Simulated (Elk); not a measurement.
An Elk run on Hf with settings drawn from a wide range, so not all are converged; totals and levels move with the basis, and no second program has checked them. All numbers below come from DFT, PBEsol, all-electron APW+lo, Dirac cores, scalar-relativistic bands (Elk 11.2.3 with local patches). Elk's input is in atomic units.

Command: `OMP_NUM_THREADS=1 elk` The run took about 17 s on 1 thread of a shared machine.

```
tasks
  0
  110
  115
  195

xctype
  22

rgkmax
  9

gmaxvr
  14

lmaxapw
  8

lmaxo
  8

lmaxi
  3

nrmtscf
  1.5

nempty
  12

epspot
  1e-06

epsengy
  1e-05

maxscl
  60

swidth
  0.008

stype
  0

lradstp
  2

mixtype
  1

hmaxvr
  6

tforce
  .true.

sppath
  './'

avec
  -3.43354542358 3.43354542358 3.43354542358
  3.43354542358 -3.43354542358 3.43354542358
  3.43354542358 3.43354542358 -3.43354542358

atoms
  1
  'Hf.in'
  1
  0.000000000000 0.000000000000 0.000000000000   0.000 0.000 0.000

ngridk
  7 7 7
```

Muffin-tin radii in the species files: Hf 2.32 bohr.

The cell comes from COD entry 1522789, which wasn't checked; take it as a given geometry. The listed cell was then made from it by scaling, straining or moving an atom.

Spin–orbit coupling is left out, though it moves levels of the heavy atoms by tenths of an eV or more.

What does the run give?

It converged; total energy -15093.2761 Ha, charge error 0.0000 e; sphere charges Hf 69.15 e; gap none; Hf core levels 1s 65172.4, 2s 11134.8, 2p1/2 10634.6, 2p3/2 9443.3, 3s 2532.9, 3p1/2 2311.2, 3p3/2 2055.9, 3d3/2 1680.6, 3d5/2 1625.0, 4s 505.9, 4p1/2 415.1, 4p3/2 356.6, 4d3/2 207.4, 4d5/2 196.7 eV below the Fermi level; 22 SCF iterations.
